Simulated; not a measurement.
# Mg3Si: the effect of target pressure

Mg3Si:

```xyz
4
Lattice="3.1273 0.0000 0.0000 0.0000 4.9352 0.0000 0.0000 0.0000 5.1963" Properties=species:S:1:pos:R:3 pbc="T T T"
Si    1.5636    0.0000    0.8541
Mg    1.5636    2.4676    4.3721
Mg    0.0000    2.4676    1.6965
Mg    0.0000    0.0000    3.4700
```

The cell comes from a database or a generator and needn't be the stable form of this composition.

Alike in all runs:

```yaml
Program: an electronic-structure code
Task: relaxation of cell and atoms
Functional: PBEsol
Potentials_or_basis: built-in PAW
Cutoff: "420 eV (not typed: the program's choice for these potentials)"
k_mesh: 9 × 6 × 5
Occupations: fermi-dirac, width 0.05 eV
Spin: no spin polarisation
```

Each run relaxes the cell or the atoms first.

```csv
target pressure,relaxed volume (Å³/atom)
0 GPa,?
2 GPa,18.75
5 GPa,17.86
10 GPa,16.74
20 GPa,15.19
30 GPa,14.12
```

Question: What does the run with target pressure 0 GPa give?

Answer: Relaxed volume 19.47 Å³/atom.

Worked out: In Murnaghan's law V^(-B') rises as a straight line in P. The other rows fit best with B' = 3.5, V0 = 19.44 Å³/atom and B0 = 51 GPa, which gives 19.44 Å³/atom at 0 GPa, against the run's 19.47.

Caveats: the plane-wave basis is chosen anew once the cell has moved, so the energies of steps on either side of that aren't comparable; the PAW data sets come from PBE, with cores solved anew for the run's functional, which leaves a small shift of forces and pressure; the volume moved by over 15 % (some runs).

Time and hardware: 6 timed runs behind this (PBEsol cell relaxation; inputs of 4 atoms) needed 42 to 59 s of wall time each (median 50 s), on 2 threads of Arm Neoverse V1. Launch command: `dft run input.yaml --threads 2 --pin off --max-ram 5632MiB --backend cpu --events-out ev --progress --plain --runs-dir out`. The hosts were shared, and the program was a development build.
